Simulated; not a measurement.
CrSBr:

```xyz
6
Lattice="3.5405 0.0000 0.0000 0.0000 4.7555 0.0000 0.0000 0.0000 8.3940" Properties=species:S:1:pos:R:3 pbc="T T T"
Br    1.7702    2.3777    2.8040
Br    0.0000    0.0000    5.5901
Cr    0.0000    2.3777    1.0178
Cr    1.7702    0.0000    7.3762
S     0.0000    0.0000    0.5918
S     1.7702    2.3777    7.8023
```

The cell is a database's computed one.

* Program: an electronic-structure code
* Task: relaxation of cell and atoms
* Functional: PBE
* Dispersion: D3(BJ)
* Potentials or basis: built-in PAW
* Cutoff: 420 eV (not typed: the program's choice for these potentials)
* k mesh: 8 × 6 × 3
* Occupations: fermi-dirac, width 0.05 eV
* Spin: collinear spin, ferromagnetic start
* Starting moments: [0.0, 0.0, 3.0, 3.0, 0.0, 0.0] μB

At the start: volume 23.55 Å³/atom.

**Question.** Where does the relaxation end?

**Answer.** It ends after 8 steps and the volume is 21.74 Å³/atom (-7.7 %); space group Pmmn (No. 59, to 0.05 Å); moment 6.00 μB per cell.

Step by step:
```
step  energy change (eV)  largest force (eV/Å)  volume (Å³)
   1              0.0000                0.1442       141.33
   2             -0.0456                0.0997       132.41
   3             -0.0572                0.0413       131.93
   4             -0.0603                0.0362       131.03
   5             -0.0609                0.0184       130.21
   6             -0.0610                0.0025       130.49
   7             -0.0610                0.0014       130.46
   8             -0.0595                0.0014       130.46
```

Final structure:
```
CELL_PARAMETERS angstrom
3.51274 0.00000 0.00000
0.00000 4.69113 0.00000
0.00000 0.00000 7.91717
ATOMIC_POSITIONS crystal
Br 0.50000 0.50000 0.35346
Br 0.00000 0.00000 0.64654
Cr 0.00000 0.50000 0.12865
Cr 0.50000 0.00000 0.87135
S 0.00000 0.00000 0.07359
S 0.50000 0.50000 0.92641
```

Caveat: the plane-wave basis is chosen anew once the cell has moved, so the energies of steps on either side of that aren't comparable; only a ferromagnetic start was run, and an antiferromagnetic order may lie lower in energy.

The PBE+D3(BJ) cell relaxation behind this (6 atoms in its input) took 69 s (wall time) on 2 threads of Intel Xeon Platinum 8488C (Sapphire Rapids), with a peak memory of 0.71 GiB. Launch command: `dft run input.yaml --threads 2 --pin off --max-ram 5632MiB --backend cpu --events-out ev --progress --plain --runs-dir out`. The host was shared with other jobs. The program was a development build.
